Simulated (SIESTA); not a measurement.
Runs of SIESTA 5.4.2 on Au. Symmetry: Fm-3m, No. 225, cubic system. Conventional cell: a = 4.070 Å, b = 4.070 Å, c = 4.070 Å, α = 90.00°, β = 90.00°, γ = 90.00°. Au (site symmetry m-3m) is surrounded by 12 Au at 2.88 Å. 

```csv
task,level,potentials or basis,cell,gap on the mesh (eV),pressure (GPa)
band structure,PBEsol,"PseudoDojo 0.4 standard (PBEsol files), DZ (energy shift 0.003 Ry; two zetas on semicore shells)",as given,none,(a)
band structure,PBEsol,"PseudoDojo 0.4 standard (PBEsol files), TZP (energy shift 0.003 Ry; two zetas on semicore shells)",as given,none,2.0
band structure,PBEsol,"PseudoDojo 0.4 standard (PBEsol files), DZP (energy shift 0.003 Ry; two zetas on semicore shells)",as given,none,3.2
band structure,PBEsol,"PseudoDojo 0.4 standard (PBEsol files), TZDP (energy shift 0.003 Ry; two zetas on semicore shells)",as given,none,2.4
band structure,PBEsol,"PseudoDojo 0.4 standard (PBEsol files), SZ (energy shift 0.003 Ry)",as given,none,30.3
single point,PBEsol,"PseudoDojo 0.4 standard (PBEsol files), DZP (energy shift 0.003 Ry; two zetas on semicore shells)",as given,none,3.2
band structure,PBE,"PseudoDojo 0.4 standard (PBE files), DZP (energy shift 0.003 Ry; two zetas on semicore shells)",as given,none,12.3
band structure,PBEsol,"PseudoDojo 0.4 standard (PBEsol files), SZP (energy shift 0.003 Ry)",as given,none,(b)
single point,PBEsol,"PseudoDojo 0.4 standard (PBEsol files), DZP (energy shift 0.003 Ry; two zetas on semicore shells)",cell strained at random at fixed volume,none,3.4
```

Alike in all rows: no spin polarisation; k mesh 11 × 11 × 11; smearing fermi-dirac 0.05 eV; grid cutoff 800 Ry; energy shift 0.003 Ry.

Question: Estimate the missing entries.

Answer: (a) -2.6; (b) -1.2.

Caveats: short orbitals over semicore shells can move pressures by several GPa; the basis of atomic orbitals isn't converged, which shifts pressures, moduli and gaps; spin-orbit coupling is left out, which moves the levels of the heavy elements (some runs); the basis has no polarisation orbitals (some runs); the pressure on the cell as given is tens of GPa (some runs).

A k mesh can miss the band edges, and the runs leave out spin-orbit coupling on Au.

A gap of «none» marks a metal or a gap under the smearing width.

Wall times: PBEsol band structure (6 runs), 3.5 to 29 s each; PBE band structure, 15 s; PBEsol single point (2 runs), 16 to 17 s each. They ran on one thread of various AMD EPYC and Arm Neoverse processors. Launch command of the longest: `siesta < Au.fdf > Au.out 2>&1`. The times give a sense of scale, and aren't a controlled comparison. The hosts were shared with other jobs, which can slow a run.
